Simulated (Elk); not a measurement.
How settings move the results for SnSe

```
Sn Se
1.0
     0.00000    3.01000    3.01000
     3.01000    0.00000    3.01000
     3.01000    3.01000    0.00000
Sn Se
1 1
Direct
  0.00000 0.00000 0.00000
  0.50000 0.50000 0.50000
```

Atom numbers follow the list: Sn1, Se2.

The cell is COD entry 9008725, as deposited and not checked against the literature; nothing was relaxed.

No spin–orbit coupling, which matters for the heavy atoms here.

Sphere radii of the base run: Sn 2.60, Se 2.40 bohr.

Level of theory: DFT, PBE, all-electron APW+lo, Dirac cores, scalar-relativistic bands in Elk 11.2.3 with local patches.

Numerical set-up: a Γ-centred 7×7×7 k mesh, Fermi–Dirac smearing of 0.0272 eV, R·Kmax = 8 on the mean sphere radius, lmax = 10, no spin polarisation; no run of a second program bears this one out, and levels, gaps and moments can depend on Elk's basis and start. One setting is then changed at a time. Where lmaxapw falls under 7, lmaxo is cut to it too; an energy that falls with a smaller angular cutoff is a truncation error, not a better state.

```tsv
lmaxapw	free energy less the base's (meV/atom)	charge in the sphere of Sn1 (e)	loops	basis size at Γ
10 (base)	0.0	47.950	17	218
4	-54.3	47.949	17	218
5	-13.1	47.950	17	218
6	-3.8	47.950	17	218
8	-0.5	47.950	17	218
12	0.0	47.950	17	218
```

Time and hardware: 6 timed runs behind this (inputs of 2 atoms) needed 14 to 35 s of wall time each (median 21 s), on one thread of Arm Neoverse N1 (where recorded). Some hosts were shared with other jobs.
